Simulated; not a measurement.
A plane-wave DFT run (scalar-relativistic PAW potentials unless the input names others): input and command.

```yaml
crystal:
  lattice:
    - [3.2770014, 0.0, 0.0]
    - [-1.6385007, 2.8379664606, 0.0]
    - [0.0, 0.0, 12.733901963]
  atoms:
    - { symbol: Mo, position: [0.6842443162, 0.3684886324, 0.2500372131] }
    - { symbol: Mo, position: [0.3157556838, 0.6315113676, 0.7499627869] }
    - { symbol: Se, position: [0.3509515824, 0.7019031648, 0.3815038453] }
    - { symbol: Se, position: [0.6490484176, 0.2980968352, 0.8814286561] }
    - { symbol: Se, position: [0.3509515824, 0.7019031648, 0.1185713439] }
    - { symbol: Se, position: [0.6490484176, 0.2980968352, 0.6184961547] }
basis:
  ecutwfc: 420
kpoints:
  mp_grid: { grid: [12, 12, 2] }
hamiltonian:
  xc: pbe
  dispersion: d3bj
scf:
  occupations: { method: gaussian, width: 0.05 }
  convergence: { dr2_threshold: 1.0e-20 }
  max_iter: 50
output:
  forces: true
  eigenvalues: true
  stress: true
```

```bash
dft run input.yaml --threads 2 --pin off --max-ram 5120MiB --backend cpu --events-out ev --progress --plain --runs-dir out
```

Abridged log:
```
Basis set: ecut = 420 eV, 2347 PW (Γ), exchange–correlation on 48×48×180 points (8 copies of the dense FFT grid, shifted against one another)
Bands: 56, of which v1, the nominal top of the filled ones, is band 46 counted from 1 (45 counted from 0)
Symmetry: 4 space group operations
k-points: 86 of 288
SCF iter   1: F=—  HF=-31795.152260 eV  |F-HF|=—  |Δ(HF+E_count)|=         —  Δρ=5.12e-3  dr2=1.72e-2  ethr=1.77e-3  ⟨swp⟩=6.3  Hψ=16971  notcnv=0  defer=3
SCF iter   2: F=—  HF=-31795.160589 eV  |F-HF|=—  |Δ(HF+E_count)|=   8.33e-3  Δρ=2.91e-3  dr2=3.71e-3  ethr=1.87e-5  ⟨swp⟩=2.0  Hψ=7236  notcnv=0  defer=37
SCF iter   3: F=—  HF=-31795.163157 eV  |F-HF|=—  |Δ(HF+E_count)|=   2.57e-3  Δρ=1.60e-3  dr2=1.10e-3  ethr=4.03e-6  ⟨swp⟩=2.3  Hψ=5930  notcnv=0
automatic band count: iteration 3 solves 54 bands in place of 56: the levels show a gap, and the empty bands left out lie too high to hold charge; the band table lists the bands solved (type scf.n_extra_bands for more)
SCF iter   4: F=—  HF=-31795.164428 eV  |F-HF|=—  |Δ(HF+E_count)|=   1.27e-3  Δρ=1.05e-4  dr2=7.69e-6  ethr=1.19e-6  ⟨swp⟩=2.0  Hψ=6140  notcnv=0
SCF iter   5: F=—  HF=-31795.164448 eV  |F-HF|=—  |Δ(HF+E_count)|=   1.98e-5  Δρ=4.81e-5  dr2=2.12e-6  ethr=8.36e-9  ⟨swp⟩=2.0  Hψ=8432  notcnv=0
SCF iter   6: F=—  HF=-31795.164450 eV  |F-HF|=—  |Δ(HF+E_count)|=   1.65e-6  Δρ=1.28e-5  dr2=2.55e-7  ethr=2.30e-9  ⟨swp⟩=2.0  Hψ=8423  notcnv=0
SCF iter   7: F=—  HF=-31795.164450 eV  |F-HF|=—  |Δ(HF+E_count)|=   1.37e-7  Δρ=4.43e-6  dr2=3.46e-8  ethr=2.77e-10  ⟨swp⟩=2.0  Hψ=5978  notcnv=0
SCF iter   8: F=—  HF=-31795.164450 eV  |F-HF|=—  |Δ(HF+E_count)|=   3.70e-8  Δρ=1.42e-6  dr2=1.31e-8  ethr=3.76e-11  ⟨swp⟩=2.0  Hψ=6192  notcnv=0
   ...
SCF iter  12: F=—  HF=-31795.164450 eV  |F-HF|=—  |Δ(HF+E_count)|=    0.00e0  Δρ=1.02e-8  dr2=1.44e-13  ethr=9.68e-16 (applied; sched 1.00e-12)  ⟨swp⟩=2.0  Hψ=8428  notcnv=0
SCF iter  13: F=—  HF=-31795.164450 eV  |F-HF|=—  |Δ(HF+E_count)|=  7.28e-12  Δρ=3.64e-9  dr2=1.76e-14  ethr=1.57e-16 (applied; sched 1.00e-12)  ⟨swp⟩=2.0  Hψ=8428  notcnv=0
SCF iter  14: F=—  HF=-31795.164450 eV  |F-HF|=—  |Δ(HF+E_count)|=    0.00e0  Δρ=1.06e-9  dr2=2.73e-15  ethr=1.91e-17 (applied; sched 1.00e-12)  ⟨swp⟩=2.0  Hψ=8428  notcnv=0
SCF iter  15: F=—  HF=-31795.164450 eV  |F-HF|=—  |Δ(HF+E_count)|=  3.64e-12  Δρ=3.68e-10  dr2=2.34e-16  ethr=2.97e-18 (applied; sched 1.00e-12)  ⟨swp⟩=2.4  Hψ=8187  notcnv=0
SCF iter  16: F=—  HF=-31795.164450 eV  |F-HF|=—  |Δ(HF+E_count)|=  3.64e-12  Δρ=9.50e-11  dr2=1.02e-17  ethr=9.19e-19 (applied; sched 1.00e-12)  ⟨swp⟩=1.1  Hψ=4651  notcnv=0
SCF iter  17: F=—  HF=-31795.164450 eV  |F-HF|=—  |Δ(HF+E_count)|=    0.00e0  Δρ=2.05e-11  dr2=1.30e-18  ethr=9.19e-19 (applied; sched 1.00e-12)  ⟨swp⟩=1.0  Hψ=4644  notcnv=0
SCF iter  18: F=—  HF=-31795.164450 eV  |F-HF|=—  |Δ(HF+E_count)|=    0.00e0  Δρ=7.32e-12  dr2=1.69e-19  ethr=9.19e-19 (applied; sched 1.00e-12)  ⟨swp⟩=1.0  Hψ=4644  notcnv=0
SCF iter  19: F=-31795.164450 eV  HF=-31795.164450 eV  |F-HF|=3.64e-12  |Δ(HF+E_count)|=  7.28e-12  Δρ=2.09e-12  dr2=8.11e-21  ethr=1.00e-12  ⟨swp⟩=1.0  Hψ=9632  notcnv=0
SCF 1 converged in 19 iterations: F = -31795.164450 eV  dr2 = 8.11e-21
SCF converged after 19 iterations
Free energy (F): -31795.164450 eV
Harris-Foulkes:  -31795.164450 eV  (|F-HF|=3.64e-12)
Internal energy: -31795.164450 eV  (E = F + TS)
E sigma→0 (E₀):  -31795.164450 eV
Fermi energy:    13.231315 eV
  E_disp       = -2.875403  (pairwise vdW)
--- Forces (eV/Å), atoms counted from 1 ---
  atom   1  Mo     0.00000000    -0.03406725    -0.00011936
  atom   2  Mo     0.00000000     0.03406725     0.00011936
  atom   3  Se     0.00000000    -0.03117410    -0.01131465
  atom   4  Se     0.00000000     0.03099544    -0.01020879
  atom   5  Se     0.00000000    -0.03099544     0.01020879
  atom   6  Se     0.00000000     0.03117410     0.01131465
--- Stress (GPa, compression-positive) ---
       -0.053242       0.000000       0.000000
        0.000000       0.092506       0.001068
        0.000000       0.001068       0.096284
  P = ⅓ Tr σ = 0.0452 GPa (0.452 kbar)
```

One setting here is needlessly strict: a threshold far tighter than needed (scf.convergence.dr2_threshold: not typed → 1e-20). It leaves the result as it was and can only cost iterations: the run converged in 19 SCF iterations (reference: 7) with an energy at zero smearing within 0.01 meV/atom of the reference's, pressure 0.05 GPa, largest force 0.034 eV/Å, gap on the mesh 0.76 eV. A reference run from the same start on usual settings converged with pressure 0.05 GPa, largest force 0.034 eV/Å, gap on the mesh 0.76 eV.

The run took 32 s on 2 threads of Intel(R) Xeon(R) Processor @ 2.70GHz, on a shared host, peak memory 0.69 GiB.